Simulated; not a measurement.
## SrH₄N₂: field gradients at two levels of theory

Cell: a structure deposited in the COD, ions relaxed with PBE at fixed cell.

```cif
data_SrH4N2
_symmetry_space_group_name_H-M 'I4_1/amd:1'
_symmetry_Int_Tables_number 141
_cell_length_a 5.4510
_cell_length_b 5.4510
_cell_length_c 10.9100
_cell_angle_alpha 90.000
_cell_angle_beta 90.000
_cell_angle_gamma 90.000
loop_
_atom_site_label
_atom_site_type_symbol
_atom_site_symmetry_multiplicity
_atom_site_Wyckoff_symbol
_atom_site_fract_x
_atom_site_fract_y
_atom_site_fract_z
Sr Sr 4 a 0.0000 0.0000 0.0000
H H 16 h 0.0000 0.1484 0.7028
N N 8 e 0.0000 0.0000 0.2388
```

One atom of each set is listed; the run and its k-mesh use a cell of 14 atoms with edges of 6.68, 6.68, 6.68 Å.

First run. All values are calculated (DFT, PBE, plane waves and PAW, scalar-relativistic, 420 eV cutoff, Γ-centred 7×7×7 k-points, Fermi–Dirac smearing 0.02 eV), not measured.

```tsv
site	V_zz (10²¹ V/m²)	η
Sr	-4.07	0.00
H	3.68	0.09
N	-7.40	0.81
```

Second run. The same atoms and settings, except that spin–orbit coupling is included (fully relativistic PAW files).

Task: Given the first result, estimate the second.

Result: 

```
site   V_zz     η  change of V_zz
  Sr  -4.07  0.00            0.00
   H   3.68  0.09            0.00
   N  -7.40  0.81            0.00
```

No V_zz moves by more than 0.01.

Run times: of two timed runs behind this (inputs of 14 atoms), the shorter took 60 s of wall time and the longer 2.8 min, on one thread of Arm Neoverse V2. Launch command: `dft run input.yaml --threads 1 --pin off --max-ram 2560MiB --backend cpu --events-out ev --progress --plain --runs-dir out`. The hosts were shared, and the program was a development build.
